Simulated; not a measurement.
Starting structure of a cell relaxation (symmetry kept):

```
CELL_PARAMETERS angstrom
4.00528 0.00000 0.00000
-2.00264 3.46867 0.00000
0.00000 0.00000 5.01505
ATOMIC_POSITIONS crystal
Co 0.66667 0.33333 0.25000
Co 0.00000 0.00000 0.50000
Co 0.00000 0.00000 0.00000
Co 0.33333 0.66667 0.75000
Ge 0.33333 0.66667 0.25000
Ge 0.66667 0.33333 0.75000
```

The calculation used DFT PBE, scalar-relativistic, plane waves, PAW.

Settings: cutoff 420 eV, Γ-centred mesh 12×12×8 on the computed 6-atom cell, Gaussian smearing of 0.10 eV; collinear spin from starting moments 0.06 0.09 0.09 0.06 -0 -0 μB.

Problem. What does it relax to?

Solution. The volume falls by 0.05 Å³/atom to 11.56 Å³/atom, and the energy falls by 0.1 meV/atom. The cell ends with a moment of 0.00 μB (only this magnetic start was tried). Final structure:
```yaml
crystal:
  lattice:
    - [3.99926, 0.00000, 0.00000]
    - [-1.99963, 3.46347, 0.00000]
    - [0.00000, 0.00000, 5.00799]
  atoms:
    - { symbol: Co, position: [0.66667, 0.33333, 0.25000] }
    - { symbol: Co, position: [0.00000, 0.00000, 0.50000] }
    - { symbol: Co, position: [0.00000, 0.00000, 0.00000] }
    - { symbol: Co, position: [0.33333, 0.66667, 0.75000] }
    - { symbol: Ge, position: [0.33333, 0.66667, 0.25000] }
    - { symbol: Ge, position: [0.66667, 0.33333, 0.75000] }
```

Cost: a run of the PBE cell relaxation behind this (6 atoms in its input) needed 4.9 min of wall time on one thread of AMD EPYC 7R43 (Zen 3), with a peak memory of 0.82 GiB. Command: `dft run input.yaml --threads 1 --pin off --max-ram 2560MiB --backend cpu --events-out ev --progress --plain --runs-dir out`. The host was shared with other jobs. The program was a development build.
